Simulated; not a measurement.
Space group R-3:H (No. 148). a = 5.209 Å, b = 5.209 Å, c = 14.216 Å, α = 90.00°, β = 90.00°, γ = 120.00°
```csv
atom,site,symmetry,x,y,z
Li,6c,3.,0.3333,0.6667,0.3100
Nb,6c,3.,0.6667,0.3333,0.1896
O,18f,1,0.6955,0.6506,0.0889
```

Equation of state of this LiNbO3 structure (not necessarily the ground state), with shape and atoms relaxed at each volume where symmetry leaves them free. Method: DFT r2SCAN, scalar-relativistic, plane waves, PAW.

Plane waves to 500 eV, a k mesh through Γ of 6×6×6 on the computed 10-atom cell and Gaussian smearing (0.02 eV); no spin polarisation.

```tsv
V (Å³/atom)	E − E(largest V) (meV/atom)	P (GPa)	gap on mesh (eV)
9.799	30.81	14.85	4.36
10.133	4.98	10.06	4.39
10.467	-11.72	6.08	4.41
10.801	-20.84	2.77	4.43
11.135	-23.65	-0.01	4.43
11.469	-21.23	-2.26	4.44
11.803	-14.47	-4.15	4.45
12.249	0.00	-6.16	4.45
```

Question: Fit a third-order Birch–Murnaghan equation to E(V).

Answer: V0 = 11.14 Å³/atom, B0 = 83 GPa, B0' = 5.2.

This form isn't the usual stable structure of the compound.

Time and hardware: 8 of the runs behind this (inputs of 10 atoms) needed 48 to 96 s of wall time each (median 75 s), on 2 threads of AMD EPYC 7R43 (Zen 3) or Intel Xeon Platinum 8488C (Sapphire Rapids). The hosts were shared with other jobs. The program was a development build.
